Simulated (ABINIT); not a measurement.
Crystal: CeSb.

```
CELL_PARAMETERS angstrom
0.00000 3.19950 3.19950
3.19950 0.00000 3.19950
3.19950 3.19950 0.00000
ATOMIC_POSITIONS crystal
Ce 0.00000 0.00000 0.00000
Sb 0.50000 0.50000 0.50000
```

Program: ABINIT 10.8.3 (patched build). Alike in all runs: task single point; spin collinear, ferromagnetic start; cell as given; smearing fermi-dirac 0.05 eV.

Problem. Order these runs on this cell by their pressure, lowest first.
A. level LDA; potentials or basis JTH PAW LDA v2.0; k mesh 6 × 6 × 6; cutoff (eV) 680; fine-grid cutoff 1278.94 eV; mesh quality not flagged
B. level PBE; potentials or basis JTH PAW PBE v2.0; k mesh 6 × 6 × 6; cutoff (eV) 544; fine-grid cutoff 1088.46 eV; mesh quality not flagged
C. level PBEsol; potentials or basis JTH PAW PBE v2.0; k mesh 4 × 4 × 4; cutoff (eV) 544; fine-grid cutoff 1088.46 eV; mesh quality coarse

Solution. A (-5.1 GPa), C (-3.3 GPa), B (-1.2 GPa).

Caveats: some runs use coarse meshes; the magnetic or orbital state may not be the lowest; small starting moments can end in a higher magnetic state in this program; the PAW data sets were made with another functional, which shifts forces and pressure a little (some runs).

Wall time of the runs with 2 atoms in the input: PBEsol single point, 2 min; PBE single point, 3.7 min; LDA single point, 4.2 min. They ran on one thread of Arm Neoverse V1. Launch command: `abinit run.abi > log 2>&1`. Each time covers all that its run computed. The hosts were shared, so the times are rough.
